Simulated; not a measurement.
Clean, relaxed (001) surface of Si2Mo, space group I4/mmm (No. 139) (top face towards +c; atoms held fixed, by place in the list: 1, 2, 3):

```yaml
crystal:
  lattice:
    - [3.19007, 0.00000, 0.00000]
    - [0.00000, 3.19007, 0.00000]
    - [0.00000, 0.00000, 23.49082]
  atoms:
    - { symbol: Si, position: [0.00000, 0.00000, 0.36184] }
    - { symbol: Mo, position: [0.50000, 0.50000, 0.41676] }
    - { symbol: Si, position: [0.00000, 0.00000, 0.47168] }
    - { symbol: Si, position: [0.50000, 0.50000, 0.52523] }
    - { symbol: Mo, position: [0.00000, 0.00000, 0.58079] }
    - { symbol: Si, position: [0.50000, 0.50000, 0.63164] }
```

Method: DFT PBEsol, scalar-relativistic, plane waves, PAW. Settings: cutoff 420 eV, Γ-centred mesh 9×9×1 on the computed 6-atom cell, Gaussian smearing of 0.10 eV; no spin polarisation. A dipole correction removes the field between periodic images along c.

The adsorption energy is E(slab + adsorbate) − E(slab) − E(free adsorbate, spin-polarised where open-shell). Heights count from the highest slab atom after relaxation. Δp counts per cell along +c. With the adsorbate the cell is lengthened along c to keep the vacuum.

An adsorbate (one adsorbate per 10.2 Å²) relaxed from the hollow (over Mo) at (0.00, 0.00) site binds with -4.56 eV, its anchoring atom 1.55 Å over the highest slab atom; the slab's dipole changes by -0.021 e·Å and the work function by +0.36 eV.

Question: Which adsorbate is it? It is a single non-metal or semimetal atom.

Answer: Ge (atom). The answer isn't unique; the calculation gave this one.

Each end is the local minimum or symmetric point that its start leads to. The slab is only 6.5 Å thick, so the energies aren't converged with thickness.

The adsorbed runs have no spin polarisation, so weakly bound open-shell ends lie too high.

Wall times, where recorded: PBEsol relaxation (4 runs, 6 to 7 atoms), 18 s to 3.4 min each; PBEsol cell relaxation (3 atoms), 3.2 min; PBEsol single point, 4.1 min. They ran on one thread of various Arm Neoverse and Intel Xeon processors (where recorded). The times give a sense of scale, and aren't a controlled comparison. Some hosts were shared, and the program was a development build.
